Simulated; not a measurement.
# How far is PAW off for ThOs2?

```xyz
6
Lattice="0.0000 3.8575 3.8575 3.8575 0.0000 3.8575 3.8575 3.8575 0.0000" Properties=species:S:1:pos:R:3 pbc="T T T"
Th    3.8575    3.8575    3.8575
Th    5.7862    5.7862    5.7862
Os    0.9644    0.9644    0.9644
Os    0.9644    2.8931    2.8931
Os    2.8931    2.8931    0.9644
Os    2.8931    0.9644    2.8931
```

Atom numbers follow the list: Th1, Th2, Os3, Os4, Os5, Os6.

The cell is COD entry 1523003, as deposited and not checked against the literature; nothing was relaxed.

Spin–orbit coupling is left out, though it moves levels of the heavy atoms by tenths of an eV or more.

All numbers are computed: DFT, PBE, PAW with the program's default frozen-core files, scalar-relativistic; DFT, PBE, all-electron PAW with datasets made for the crystal, scalar-relativistic; DFT, PBE, all-electron LAPW, scalar-relativistic.

For PAW: a Γ-centred 7×7×7 k mesh, Fermi–Dirac smearing of 0.03 eV, cutoff 420 eV, no spin polarisation. The crystal-made all-electron datasets (AE datasets) take a cutoff of 480 eV at this cell. LAPW targets a basis error of 1 meV/atom. The runs share mesh, smearing and spin set-up. Plane-wave (PAW) pressures include the program's estimate of the Pulay term.

Stress and pressure are positive in compression.

Spin–orbit coupling is left out, which moves gradients at and beside heavy atoms by some per cent and at worst by a factor of two.

In a metal, gradients converge slowly with the k mesh: the values move by tens of per cent from one mesh to another, at times in sign, so only the comparison on one mesh counts.

Levels count from the Fermi level.

| quantity | PAW | AE datasets | LAPW |
| --- | --- | --- | --- |
| pressure (GPa) | 0.65 | 0.67 | 0.67 |
| highest filled level at X (eV) | -0.142 | -0.141 | -0.141 |
| lowest empty level at X (eV) | 0.054 | 0.054 | 0.054 |
| highest filled level at U (eV) | -0.781 | -0.782 | -0.782 |
| lowest empty level at U (eV) | 0.228 | 0.228 | 0.228 |
| highest filled level at K (eV) | -0.781 | -0.782 | -0.782 |
| lowest empty level at K (eV) | 0.228 | 0.228 | 0.228 |
| field gradient Vzz at Os3 (10²¹ V/m²) | -22.73 | -22.69 | – |

Run times: 3 timed runs behind this (inputs of 6 atoms) needed 23 s to 2.8 min of wall time each, on 2 threads (processor not recorded). The program was a development build.
